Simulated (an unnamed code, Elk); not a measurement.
Files that Elk wrote for AlP, in atomic units. Theory: DFT, PBE, all-electron APW+lo, Dirac cores, scalar-relativistic bands (Elk 11.2.3 with local patches).

```
CELL_PARAMETERS angstrom
0.00000 2.72550 2.72550
2.72550 0.00000 2.72550
2.72550 2.72550 0.00000
ATOMIC_POSITIONS crystal
Al 0.00000 0.00000 0.00000
P 0.75000 0.75000 0.75000
```

The cell is COD entry 9008831, as deposited and not checked against the literature; nothing was relaxed. It is an old determination, and later ones may differ.

Sampling and basis: a Γ-centred 10×10×10 k mesh, Fermi–Dirac smearing of 0.0816 eV, R·Kmax = 8 on the mean sphere radius, lmax = 10, no spin polarisation; local orbitals for empty d or f shells were added to the species files; the unnamed code's LAPW agrees with Elk's plain run of this crystal within 0.15 eV in the gap (where the two part, Elk's levels and gaps are left out).

EVALCORE.OUT

```
Species :    1 (Al), atom :    1
 n =  1, l =  0, k =  1 :   -55.15057427    
 n =  2, l =  0, k =  1 :   -3.599948297    
Species :    2 (P), atom :    1
 n =  1, l =  0, k =  1 :   -76.14674478    
 n =  2, l =  0, k =  1 :   -5.965950833    
 n =  2, l =  1, k =  1 :   -4.168195865    
 n =  2, l =  1, k =  2 :   -4.134558243
```

LINENGY.OUT

```
Species : 1 (Al), atom : 1
 APW functions :
  l = 0, energy derivative = 0 :   0.1500000000    
  l = 1, energy derivative = 0 :   0.1500000000    
  l = 2, energy derivative = 0 :   0.1500000000    
  l = 3, energy derivative = 0 :   0.1500000000    
  l = 4, energy derivative = 0 :   0.1500000000    
  l = 5, energy derivative = 0 :   0.1500000000    
  l = 6, energy derivative = 0 :   0.1500000000    
  l = 7, energy derivative = 0 :   0.1500000000    
  l = 8, energy derivative = 0 :   0.1500000000    
  l = 9, energy derivative = 0 :   0.1500000000    
  l = 10, energy derivative = 0 :   0.1500000000    
 local-orbital functions :
  l.o. = 1, l = 0, energy derivative = 0 :   0.1500000000    
  l.o. = 1, l = 0, energy derivative = 1 :   0.1500000000    
  l.o. = 2, l = 1, energy derivative = 0 :   0.1500000000    
  l.o. = 2, l = 1, energy derivative = 1 :   0.1500000000    
  l.o. = 3, l = 1, energy derivative = 0 :   0.1500000000    
  l.o. = 3, l = 1, energy derivative = 0 :   -2.183721516    
  l.o. = 4, l = 2, energy derivative = 0 :   0.3000000000    
  l.o. = 4, l = 2, energy derivative = 1 :   0.3000000000    
  l.o. = 5, l = 1, energy derivative = 0 :   0.1500000000    
  l.o. = 5, l = 1, energy derivative = 1 :   0.1500000000    
  l.o. = 5, l = 1, energy derivative = 2 :   0.1500000000    
  l.o. = 6, l = 2, energy derivative = 0 :   0.3000000000    
  l.o. = 6, l = 2, energy derivative = 1 :   0.3000000000    
  l.o. = 6, l = 2, energy derivative = 2 :   0.3000000000    
Species : 2 (P), atom : 1
 APW functions :
  l = 0, energy derivative = 0 :   0.1500000000    
  l = 1, energy derivative = 0 :   0.1500000000    
  l = 2, energy derivative = 0 :   0.1500000000    
  l = 3, energy derivative = 0 :   0.1500000000    
  l = 4, energy derivative = 0 :   0.1500000000    
  l = 5, energy derivative = 0 :   0.1500000000    
  l = 6, energy derivative = 0 :   0.1500000000    
  l = 7, energy derivative = 0 :   0.1500000000    
  l = 8, energy derivative = 0 :   0.1500000000    
  l = 9, energy derivative = 0 :   0.1500000000    
  l = 10, energy derivative = 0 :   0.1500000000    
 local-orbital functions :
  l.o. = 1, l = 0, energy derivative = 0 :   0.1500000000    
  l.o. = 1, l = 0, energy derivative = 1 :   0.1500000000    
  l.o. = 2, l = 1, energy derivative = 0 :   0.1500000000    
  l.o. = 2, l = 1, energy derivative = 1 :   0.1500000000    
  l.o. = 3, l = 0, energy derivative = 0 :   0.1500000000    
  l.o. = 3, l = 0, energy derivative = 0 :   0.2722661594    
  l.o. = 4, l = 2, energy derivative = 0 :   0.3000000000    
  l.o. = 4, l = 2, energy derivative = 1 :   0.3000000000    
  l.o. = 5, l = 2, energy derivative = 0 :   0.3000000000    
  l.o. = 5, l = 2, energy derivative = 1 :   0.3000000000    
  l.o. = 5, l = 2, energy derivative = 2 :   0.3000000000
```

**Question.** The reference level, the valence-band top, lies at 0.16369 Ha. How far below it, in eV, is the 2s level of the first atom?

**Answer.** 102.41 eV.

Wall-clock times with 2 atoms in the input: unnamed code, 20 s on one thread (processor not recorded). Some hosts were shared with other jobs. The unnamed code was a development build.
